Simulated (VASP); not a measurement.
Input of a VASP 6.6.1 run:

run.py

```python
from ase.calculators.vasp import Vasp
from ase.dft.bandgap import bandgap
from ase.io import read

atoms = read('AlAs.xyz')
calc = Vasp(
    directory='calc',
    xc='pbe',
    pp='PBE',
    setups='gw',
    prec='Accurate',
    encut=550,
    ediff=1e-06,
    ismear=0,
    sigma=0.02,
    lreal=False,
    lasph=True,
    nelm=60,
    algo='Normal',
    isif=2,
    lwave=False,
    lcharg=False,
    kpts=[8, 8, 8],
    gamma=True,
)
atoms.calc = calc

print('energy (eV):', atoms.get_potential_energy())
print('free energy (eV):', atoms.get_potential_energy(force_consistent=True))
print('forces (eV/A):')
print(atoms.get_forces())
print('stress (eV/A^3, Voigt):', atoms.get_stress())
print('Fermi level (eV):', calc.get_fermi_level())
gap, top, bottom = bandgap(calc)
print('band gap (eV):', gap, 'from (spin, k, band)', top, 'to', bottom)
```

AlAs.xyz

```xyz
2
Lattice="0.0000000000 2.8304000000 2.8304000000 2.8304000000 0.0000000000 2.8304000000 2.8304000000 2.8304000000 0.0000000000" Properties=species:S:1:pos:R:3 pbc="T T T"
As     4.2456000000      4.2456000000      4.2456000000
Al     0.0000000000      0.0000000000      0.0000000000
```

Potentials or basis: VASP PAW PBE potentials, release 64 (As_GW, Al_GW).

The run is started by

```sh
$ python run.py
```

What does it give for the pressure?

2.7 GPa.

What does it give for the band gap on the k mesh?

1.43 eV, indirect (least direct gap 2.05 eV).

A k mesh can miss the band edges. PBE gaps usually lie below the measured ones, often by a third to a half.

Run time: the PBE single point behind this (2 atoms in its input) needed 7.5 s of wall time on one MPI rank of Intel Xeon 6975P-C (Granite Rapids). The host was shared with other jobs.
